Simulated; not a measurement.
**W₂B: pressure against volume**

W₂B, I4/mcm, a = 5.560 Å, c = 4.761 Å. The structure is a COD entry; whether it is the stable form wasn't checked. The program: r2SCAN, PAW, 500 eV, Γ-centred 10×10×10 mesh on 6 atoms, Gaussian smearing 0.10 eV; no spin polarisation. Shape and atoms are relaxed at each volume; pressure is positive in compression.

```
V (Å³/atom) P (GPa)
     11.527    24.29
     11.895    11.20
     12.263    -0.02
     12.631    -9.65
     12.998        ?
```

Task: Take V0 = 12.263 Å³/atom, count pressures from its P0 = -0.02 GPa, fit the third-order Birch–Murnaghan form to the other rows, and predict the missing pressure.

Result: With the Eulerian strain f = ½[(V0/V)^(2/3) − 1] and y = (P − P0)/[3f(1 + 2f)^(5/2)], the form is the line y = B0 + 1.5 B0 (B0′ − 4) f. Rows (f, y): 0.02106, 347.1; 0.01026, 346.5; -0.00976, 345.5. Means f = 0.007187, y = 346.37; Σ(Δf)² = 0.0004891, ΣΔfΔy = 0.02527; the slope is their ratio. y = 346.0 + 51.67 f GPa, so B0 = 346.0 GPa and B0′ = 4 + 2 × (51.67)/(3 × 346.0) = 4.10. At V = 12.998, f = -0.01903, y = 345.02 and P = -17.90 GPa. The run gave -17.91 GPa, so the fit is 0.01 GPa too high, a small miss on the scale of the series. The form still works here, 33 % of the fitted range beyond its end.

Spin–orbit coupling is left out, which can shift energies with elements as heavy as these.

Wall-clock times with 6 atoms in the input, where recorded: r2SCAN fixed-volume relaxation (4 runs), 2.3 to 2.7 min each; r2SCAN cell relaxation, 3.2 min. They ran on one thread of Arm Neoverse V1. Each time covers all that its run computed. The hosts were shared with other jobs. The program was a development build.
